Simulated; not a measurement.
Runs of the program on ScF3. Symmetry: Pm-3m, No. 221, cubic system. The conventional cell has a = 4.012 Å, b = 4.012 Å, c = 4.012 Å, α = 90.00°, β = 90.00°, γ = 90.00°. Around Sc (site symmetry m-3m) lie 6 F at 2.01 Å. Around F (site symmetry 4/mmm) lie 2 Sc at 2.01 Å.

```csv
task,level,potentials or basis,cell,cutoff (eV),points for each segment of the path,gap on the mesh (eV),pressure (GPa),V0 of scaled cells (Å³/atom),relaxed volume (Å³/atom),B0 (GPa)
equation of state,PBEsol+D4,built-in PAW,as given,420,-,-,-,16.14,-,98
equation of state,LDA,PseudoDojo LDA,as given,1143,-,-,-,15.65,-,(b)
band structure,PBE,built-in PAW polarizable,as given,420,14,(a),3.7,-,-,-
relaxation of cell and atoms,r2SCAN+D4,built-in PAW,relaxed,500,-,7.04,0.0,-,16.30,-
relaxation of cell and atoms,rPW86-PBE+rVV10,built-in PAW,relaxed,420,-,6.16,0.0,-,16.73,-
relaxation of cell and atoms,PBE+D3(BJ),built-in PAW,relaxed,420,-,6.23,0.0,-,16.58,-
```

Alike in all rows: no spin polarisation; k mesh 7 × 7 × 7; smearing fermi-dirac 0.05 eV.

Fill in the values left out.

(a) 6.37; (b) 107.

Caveats: odd divisions of the mesh miss points on the zone boundary, where band edges often lie, so the gap on the mesh can be too wide (some runs); the plane-wave basis is chosen anew once the cell has moved, so the energies of steps on either side of that aren't comparable (some runs); the PAW data sets come from PBE, with cores solved anew for the run's functional, which leaves a small shift of forces and pressure (some runs).

A k mesh can miss the band edges.

Time and hardware: 6 timed runs behind this (inputs of 4 atoms) needed 2.1 to 19 s of wall time each (median 6.1 s), on 2 threads of Arm Neoverse V2. Among them: PBE band structure, 2.1 s; PBE+D3(BJ) cell relaxation, 3.8 s; PBEsol+D4 equation of state, 6 s; r2SCAN+D4 cell relaxation, 6.1 s; LDA equation of state, 19 s. Each time covers all that its run computed. The hosts were shared, and the program was a development build.
